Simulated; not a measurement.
## Two-dimensional strain map in CaF$_{2}$

These are results of DFT PBEsol, scalar-relativistic, plane waves, PAW, not measurements. Settings: plane waves to 420 eV, k-mesh 8×8×8 (Γ-centred), Gaussian smearing 0.05 eV. No spin polarisation. Energies are free energies at this smearing, counted from the undisturbed cell; pressure is positive in compression.

The starting cell (as given, not relaxed at this level; it stands at -1.9 GPa):

```
Ca F
1.0
     0.00000    2.73125    2.73125
     2.73125    0.00000    2.73125
     2.73125    2.73125    0.00000
Ca F
1 2
Direct
  0.00000 0.00000 0.00000
  0.25000 0.25000 0.25000
  0.75000 0.75000 0.75000
```

The cell is strained by p along both x and y and by q along z, fractional coordinates fixed. Points are written (p, q).

Energy above the undisturbed cell in meV/atom (a dash: not computed):

```
 p \ q  -0.080  -0.040  0.000  0.040  0.080
-0.080   222.4   146.8  104.8   91.6  103.4
-0.040    85.6       –   16.6      –   46.4
 0.000    35.1     4.8    0.0   16.5   50.9
 0.040    49.4       –   37.1      –  101.1
 0.080   111.9       –  113.9      –  185.2
```

Pressure in GPa:

| p \ q | -0.080 | -0.040 | 0.000 | 0.040 | 0.080 |
| --- | --- | --- | --- | --- | --- |
| -0.080 | 32.9 | 24.2 | 17.2 | 11.4 | 6.6 |
| -0.040 | 16.9 | – | 5.8 | – | -1.5 |
| 0.000 | 6.0 | 1.6 | -1.9 | -4.7 | -6.9 |
| 0.040 | -1.4 | – | -7.0 | – | -10.3 |
| 0.080 | -6.3 | – | -10.2 | – | -12.4 |

Gap on the k-mesh in eV:

```
 p \ q  -0.080  -0.040  0.000  0.040  0.080
-0.080    8.65    8.21   7.65   7.07   6.49
-0.040    7.86       –   7.46      –   6.54
 0.000    7.07    7.15   7.11   6.79   6.42
 0.040    6.34       –   6.51      –   6.19
 0.080    5.66       –   5.93      –   5.91
```

Time and hardware: 19 of the runs behind this (PBEsol single point; inputs of 3 atoms) took 0.84 to 2.6 s of wall time each (median 1.5 s), on one thread (processor not recorded). Launch command: `dft run input.yaml --threads 1 --pin off --max-ram 1228MiB --backend cpu --events-out ev --progress --plain --runs-dir out`. The program was a development build.
